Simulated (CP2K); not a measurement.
Crystal: HfS2.

```
Hf S
1.0
     3.63966    0.00000    0.00000
    -1.81983    3.15204    0.00000
     0.00000    0.00000    6.05556
Hf S
1 2
Cartesian
  0.0000 0.0000 0.0000
  0.0000 2.1014 1.4294
  1.8198 1.0507 4.6262
```

The cell is a database's computed one.

Program: CP2K 2026.2. Alike in all runs: task band structure; no spin polarisation; cell as given; k mesh 8 × 8 × 5.

**Question.** Order these runs on this cell by their band gap on the k mesh, lowest first.
A. level r2SCAN; potentials or basis POTENTIAL_UZH Hf GTH-SCAN-q12, S GTH-SCAN-q6; TZVP-MOLOPT-SCAN-GTH basis; smearing fermi-dirac 0.01 eV; EPS_DEFAULT 1.0E-10; NGRIDS 4; bands added on the path 2; CUTOFF of the grids 675 Ry
B. level PBEsol; potentials or basis POTENTIAL_UZH Hf GTH-PBE-q12, S GTH-PBE-q6; TZVP-MOLOPT-PBE-GTH basis; smearing fermi-dirac 0.05 eV; EPS_DEFAULT 1.0E-9; NGRIDS 5; bands added on the path 4; CUTOFF of the grids 450 Ry
C. level TB-mBJ; potentials or basis POTENTIAL_UZH Hf GTH-PBE-q12, S GTH-PBE-q6; TZVP-MOLOPT-PBE-GTH basis; smearing fermi-dirac 0.0259 eV; EPS_DEFAULT 1.0E-9; NGRIDS 4; bands added on the path 4; CUTOFF of the grids 675 Ry

**Answer.** B (1.18 eV), C (1.37 eV), A (1.53 eV).

Caveats: spin-orbit coupling is left out, which moves the levels of the heavy elements; the basis of atomic orbitals isn't converged, which shifts pressures, moduli and gaps; this is a model potential without an energy functional, so only levels have meaning (some runs).

Runs at the PBE level aren't shown here.

Wall times with 3 atoms in the input: PBEsol band structure, 23 s; r2SCAN band structure, 48 s; TB-mBJ band structure, 64 s. They ran on 2 threads of Arm Neoverse V1. Launch command: `OMP_NUM_THREADS=2 cp2k.psmp -i hfs2_bands.inp -o hfs2_bands.out`. This isn't a like-for-like benchmark. The hosts were shared, so the times are rough.
